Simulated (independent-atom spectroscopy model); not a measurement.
**Electron backscattering and penetration of LaRhC₂**

Material: LaRhC₂, density 7.189 g/cm³ (from a DFT-relaxed cell). Monte Carlo simulation with 6000 electron tracks, free-atom Dirac elastic cross sections and the Joy-Luo stopping power; no straggling, secondaries or channelling.

Beam tilt 0° from the normal.

| beam (keV) | backscatter coefficient | mean exit energy / beam energy | depth holding 99 % of tracks (nm) | median deposition depth (nm) | radius holding 90 % of exits (nm) |
| --- | --- | --- | --- | --- | --- |
| 2 | 0.35 | 0.71 | 42 | 12 | 18 |
| 5 | 0.36 | 0.71 | 150 | 44 | 77 |
| 50 | 0.39 | 0.74 | 5800 | 1700 | 3200 |

Run: 2.2 s of CPU time on 1 thread of Intel(R) Xeon(R) Processor @ 2.60GHz (shared host), peak memory 0.87 GiB.
